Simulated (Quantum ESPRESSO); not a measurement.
The system is ZnSe (Stilleite).

```
Se Zn
1.0
     0.00000    2.83380    2.83380
     2.83380    0.00000    2.83380
     2.83380    2.83380    0.00000
Se Zn
1 1
Direct
  0.75000 0.75000 0.75000
  0.00000 0.00000 0.00000
```

Base run:

| Property | Result |
| --- | --- |
| Program | Quantum ESPRESSO 7.5 |
| Functional | optB86b-vdW |
| Potentials or basis | PseudoDojo 0.4.1 SR PBE standard |
| Cutoff | 1170 eV |
| Density cutoff | 4680 eV |
| k mesh | 8 × 8 × 8 |
| Occupations | fermi-dirac, width 0.05 eV |
| Spin | no spin polarisation |

Its results: band gap on the k mesh 1.21 eV, direct.

Q: The run is repeated on the same cell with these changes: functional from optB86b-vdW to vdW-DF3-opt1. What comes out?

A: Band gap on the k mesh 1.12 eV, direct.

Wall time of the runs with 2 atoms in the input: optB86b-vdW band structure, 6 min; vdW-DF3-opt1 band structure, 6.1 min. They ran on one thread of Arm Neoverse V2. This isn't a like-for-like benchmark. The hosts were shared with other jobs.
